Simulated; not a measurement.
# All-electron card of TaRu

```yaml
crystal:
  lattice:
    - [3.18700, 0.00000, 0.00000]
    - [0.00000, 3.18700, 0.00000]
    - [0.00000, 0.00000, 3.18700]
  atoms:
    - { symbol: Ta, position: [0.50000, 0.50000, 0.50000] }
    - { symbol: Ru, position: [0.00000, 0.00000, 0.00000] }
```

Atoms are numbered in the order listed.

The geometry is COD entry 1537690, unchecked; take it as a test cell.

Spin polarisation is left out, and whether a magnetic state lies lower isn't shown here.

Spin–orbit coupling is left out, though it moves levels of the heavy atoms by tenths of an eV or more.

All numbers are computed: DFT, PBE, all-electron LAPW, scalar-relativistic; DFT, PBE, PAW with the program's default frozen-core files, scalar-relativistic.

For LAPW: a Γ-centred 13×13×13 k mesh, Fermi–Dirac smearing of 0.03 eV, basis error target 0.25 meV/atom, no spin polarisation. PAW takes a cutoff of 420 eV at this cell. The runs share mesh, smearing and spin set-up. Values come from LAPW unless marked.

```json
{
  "Density of states at the Fermi level (0.2 eV bin)": "3.62 states/eV per cell",
  "Band gap": "none: with an odd electron count and no spin polarisation the bands can't all be full, a metal in this set-up (spin order or a larger cell could open a gap)",
  "Pressure at this cell": "-31.0 kbar",
  "Volume per atom": "16.19 Å³"
}
```

(1) Bader charges (from the PAW run): what does the calculation give?

(2) Give the computed value. Löwdin charges (with 0.21 e of the cell spilling out of the atomic basis, so their sizes and signs hang on that basis).

## Answers

(1) Ta1 +1.09, Ru2 -1.09 e.

(2) Ta1 0.30, Ru2 -0.09 e.

Of two timed runs behind this (inputs of 2 atoms), the shorter took 19 s of wall time and the longer 45 s, on one thread (processor not recorded). The program was a development build.
